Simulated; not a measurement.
**K₂AlPCO₇: do the settings matter for the field gradients?**

Cell: a computed structure from the Materials Project (it need not be an observed phase), taken as it stands.

```
CELL_PARAMETERS angstrom
5.40468 0.00000 0.00000
0.00000 6.51924 0.00000
-0.02885 0.00000 9.50101
ATOMIC_POSITIONS crystal
K 0.24407 0.47143 0.75661
K 0.24407 0.02857 0.75661
K 0.75593 0.97143 0.24339
K 0.75593 0.52857 0.24339
Al 0.76572 0.75000 0.64240
Al 0.23428 0.25000 0.35760
P 0.73276 0.25000 0.56228
P 0.26724 0.75000 0.43772
C 0.72915 0.75000 0.89100
C 0.27085 0.25000 0.10900
O 0.29583 0.25000 0.97947
O 0.93997 0.75000 0.82336
O 0.54490 0.75000 0.79961
O 0.76287 0.44426 0.65153
O 0.76287 0.05574 0.65153
O 0.06987 0.75000 0.55444
O 0.46930 0.25000 0.49781
O 0.53070 0.75000 0.50219
O 0.93013 0.25000 0.44556
O 0.23713 0.94426 0.34847
O 0.23713 0.55574 0.34847
O 0.45510 0.25000 0.20039
O 0.06003 0.25000 0.17664
O 0.70417 0.75000 0.02053
```

Sites (sets of like atoms) are named by element and the number of their first atom in this list.

Reference run. The numbers come from a DFT calculation (PBE, plane waves and PAW, scalar-relativistic, 420 eV cutoff, Γ-centred 4×4×3 k-points, Fermi–Dirac smearing 0.02 eV).

Question: The input is changed as follows: `crystal.lattice`: [[5.4046817717, 0.0, 0.0], [0.0, 6.51924476, 0.0], [-0.0288522518, 0.0, 9.5010101784]] → [[4.32374542, 0.0, 0.0], [0.0, 5.21539581, 0.0], [-0.0230818, 0.0, 7.60080814]]; `scf.max_iter`: not typed → 80. What happens to V_zz (10²¹ V/m²) and η?

Answer: 

| site | atom | V_zz reference | η reference | V_zz changed | η changed |
| --- | --- | --- | --- | --- | --- |
| K | 1 | -1.67 | 0.91 | 4.19 | 0.32 |
| Al | 5 | 2.00 | 0.19 | 3.55 | 0.55 |
| P | 7 | -2.28 | 0.18 | -2.29 | 0.58 |
| C | 9 | 2.32 | 0.47 | 2.52 | 0.13 |
| O11 | 11 | -12.58 | 0.68 | -7.74 | 0.55 |
| O12 | 12 | 11.48 | 0.37 | -7.33 | 0.56 |
| O13 | 13 | 11.93 | 0.28 | -8.13 | 0.75 |
| O14 | 14 | 10.14 | 0.12 | 1.17 | 0.73 |
| O16 | 16 | 10.67 | 0.24 | 2.07 | 0.10 |
| O17 | 17 | 10.85 | 0.34 | 2.16 | 0.11 |

The largest change of V_zz along a kept axis is on O11, from -12.58 to -7.74. The whole tensor moves most on O17, by 11.19 along its most changed direction. In per cent, |V_zz| changes by +78 on Al, 0 on P, +9 on C, -39 on O (all sites that start above 0.5, bar those whose gradient vanishes or changes sign or whose main axis turns by over 40°). Where |V_zz| stays above 0.1 and the axes keep their order, η moves most on P, from 0.18 to 0.58. On O11 V_xx and V_yy change places (or their axes turn by over 50°), so the two values of η hide a larger change. On O13, O12, O17, O16, O14, K the largest principal value lies along another axis in the second run, so the two V_zz can't be compared directly. At these positions the changed run has forces up to 42.9 eV/Å, so its atoms aren't at their own equilibrium. Its pressure is 353 GPa, against 4 GPa in the reference run. SCF iterations: 8 and 9. New warnings: efg cores unanswered. The changed input holds a lattice far too small, so its numbers aren't properties of the crystal.

On the reference run: The largest force is 0.6 eV/Å, so the atoms aren't at the calculated equilibrium and relaxing them would move these values.

Timing: of two timed runs behind this (inputs of 24 atoms), the shorter took 42 s of wall time and the longer 61 s, on one thread of Arm Neoverse V2. Launch command: `dft run input.yaml --threads 1 --pin off --max-ram 2560MiB --backend cpu --events-out ev --progress --plain --runs-dir out`. The hosts were shared, and the program was a development build.
